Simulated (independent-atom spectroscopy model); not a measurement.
RbYbO₂: photoelectron survey

Material: RbYbO₂, density 7.47 g/cm³ (from a cell in the Crystallography Open Database). Peak areas are calculated for a homogeneous solid (computed cross sections, dipole angular factors, TPP-2M paths, tabulated binding energies of the elements, no chemical shifts). The TPP-2M gap parameter is set to 0, which shortens the paths if the solid is an insulator. Listed are full shells bound by more than 14 eV, with kinetic energy above 150 eV and area above 1 % of the strongest (a doublet is listed only if both partners pass the cuts on binding and kinetic energy, and then whole if its stronger partner passes 1 %); Auger lines and the 2s levels of N, O and F are left out, and shallow levels are bands in real solids.

Conditions: photon energy 1486.7 eV, 54.7° between source and analyser.

| binding energy (eV) | assignment | relative intensity |
| --- | --- | --- |
| 15.3 | Rb 4p3/2 | 5.6 |
| 16.3 | Rb 4p1/2 | 2.9 |
| 24.1 | Yb 5p3/2 | 8.0 |
| 30.3 | Yb 5p1/2 | 3.8 |
| 30.5 | Rb 4s | 3.4 |
| 52.0 | Yb 5s | 4.1 |
| 112.0 | Rb 3d5/2 | 32.0 |
| 113.0 | Rb 3d3/2 | 22.0 |
| 182.4 | Yb 4d5/2 | 100.0 |
| 191.2 | Yb 4d3/2 | 69.1 |
| 239.1 | Rb 3p3/2 | 48.1 |
| 248.7 | Rb 3p1/2 | 24.7 |
| 326.7 | Rb 3s | 20.3 |
| 339.7 | Yb 4p3/2 | 52.3 |
| 388.7 | Yb 4p1/2 | 21.9 |
| 480.5 | Yb 4s | 17.6 |
| 532.0 | O 1s | 56.9 |

Problem. How do the shares of the listed intensity compare with the atomic fractions?

Solution. Yb: 56.2 % of the intensity, 25.0 % of the atoms; Rb: 32.3 % of the intensity, 25.0 % of the atoms; O: 11.6 % of the intensity, 50.0 % of the atoms. Subshell cross sections and mean free paths differ from peak to peak.
